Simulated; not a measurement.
SiO2:

```xyz
9
Lattice="4.9166 0.0000 0.0000 -2.4583 4.2579 0.0000 0.0000 0.0000 5.4316" Properties=species:S:1:pos:R:3 pbc="T T T"
Si    2.3049    0.0000    3.6211
Si    1.3058    2.2618    0.0000
Si   -1.1524    1.9961    1.8105
O     3.2409    0.6154    2.4561
O     2.7632    2.4989    0.6455
O     1.3708    1.1435    4.2666
O     0.3049    1.7589    1.1650
O     0.7826    3.6424    4.7861
O    -1.0875    3.1144    2.9756
```

The cell comes from a database or a generator and needn't be the stable form of this composition.

| Item | Value |
| --- | --- |
| Program | unnamed code |
| Task | relaxation of cell and atoms |
| Functional | BLYP |
| Dispersion | D4 |
| Potentials or basis | built-in PAW |
| Cutoff | 420 eV (not typed: the program's choice for these potentials) |
| k mesh | 6 × 6 × 5 |
| Occupations | fermi-dirac, width 0.05 eV |
| Spin | no spin polarisation |

At the start: volume 12.63 Å³/atom.

How do energy, volume and symmetry change on relaxing?

It ends after 9 steps and the volume is 12.34 Å³/atom (-2.3 %); space group P3_221 (No. 154, to 0.05 Å).

The path:
| step | energy change (eV) | largest force (eV/Å) | volume (Å³) |
| --- | --- | --- | --- |
| 1 | 0.0000 | 0.2859 | 113.71 |
| 2 | -0.0107 | 0.2048 | 114.26 |
| 3 | -0.0194 | 0.0639 | 114.86 |
| 4 | -0.0336 | 0.0432 | 113.66 |
| 5 | -0.0521 | 0.0087 | 111.18 |
| 6 | -0.0511 | 0.0009 | 111.40 |
| 7 | -0.0411 | 0.0009 | 111.40 |
| 8 | -0.0429 | 0.0006 | 111.05 |
| 9 | -0.0412 | 0.0006 | 111.05 |

Final structure:
```xyz
9
Lattice="4.8767 0.0000 0.0000 -2.4384 4.2233 0.0000 0.0000 0.0000 5.3920" Properties=species:S:1:pos:R:3 pbc="T T T"
Si    2.2518    0.0000    3.5947
Si    1.3124    2.2732    0.0000
Si   -1.1259    1.9502    1.7973
O     3.1964    0.5437    2.3846
O     2.8076    2.4963    0.5873
O     1.3110    1.1833    4.1819
O     0.3693    1.7270    1.2101
O     0.7581    3.6796    4.8048
O    -1.1273    3.0400    3.0074
```

Caveat: the plane-wave basis is chosen anew once the cell has moved, so the energies of steps on either side of that aren't comparable; the pressure holds a Pulay correction of +0.8 GPa for the finite cutoff; the PAW data sets come from PBE, with cores solved anew for the run's functional, which leaves a small shift of forces and pressure.

Run time: the BLYP+D4 cell relaxation behind this (9 atoms in its input) needed 80 s of wall time on 4 threads of Intel Xeon at 2.5 GHz (Skylake/Cascade Lake), with a peak memory of 0.46 GiB. The command was `dft run input.yaml --threads 4 --pin off --max-ram 11264MiB --backend cpu --events-out ev --progress --plain --runs-dir out`. The host was shared, and the program was a development build.
